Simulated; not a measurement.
The system is LaTe2.

```
CELL_PARAMETERS angstrom
4.55600 0.00000 0.00000
0.00000 4.55600 0.00000
0.00000 0.00000 9.17600
ATOMIC_POSITIONS crystal
La 0.00000 0.50000 0.72500
La 0.50000 0.00000 0.27500
Te 0.00000 0.50000 0.36200
Te 0.50000 0.00000 0.63800
Te 0.50000 0.50000 0.00000
Te 0.00000 0.00000 0.00000
```

```yaml
Program: an electronic-structure code
Task: relaxation of cell and atoms
Functional: revPBE
Dispersion: D4
Potentials_or_basis: built-in PAW
Cutoff: "420 eV (not typed: the program's choice for these potentials)"
k_mesh: 6 × 6 × 3
Occupations: fermi-dirac, width 0.05 eV
Spin: no spin polarisation
```

At the start: volume 31.74 Å³/atom.

**Question.** How do energy, volume and symmetry change on relaxing?

**Answer.** It ends after 5 steps and the volume is 30.91 Å³/atom (-2.6 %); space group P4/nmm (No. 129, to 0.05 Å).

Step by step:
```tsv
step	energy change (eV)	largest force (eV/Å)	volume (Å³)
1	0.0000	0.1185	190.47
2	-0.0173	0.0996	182.52
3	-0.0283	0.0045	185.60
4	-0.0283	0.0006	185.46
5	-0.0278	0.0006	185.46
```

Final structure:
```xyz
6
Lattice="4.5109 0.0000 0.0000 0.0000 4.5109 0.0000 0.0000 0.0000 9.1142" Properties=species:S:1:pos:R:3 pbc="T T T"
La    0.0000    2.2555    6.6206
La    2.2555    0.0000    2.4936
Te    0.0000    2.2555    3.3250
Te    2.2555    0.0000    5.7892
Te    2.2555    2.2555    0.0000
Te    0.0000    0.0000    0.0000
```

Caveat: the plane-wave basis is chosen anew once the cell has moved, so the energies of steps on either side of that aren't comparable; pairwise dispersion overbinds metals, which lowers pressure and volume; the PAW data sets come from PBE, with cores solved anew for the run's functional, which leaves a small shift of forces and pressure.

The revPBE+D4 cell relaxation behind this (6 atoms in its input) took 17 s of wall time on 2 threads of Intel Xeon 6975P-C (Granite Rapids), with a peak memory of 0.63 GiB. Launch command: `dft run input.yaml --threads 2 --pin off --max-ram 5632MiB --backend cpu --events-out ev --progress --plain --runs-dir out`. The host was shared, and the program was a development build.
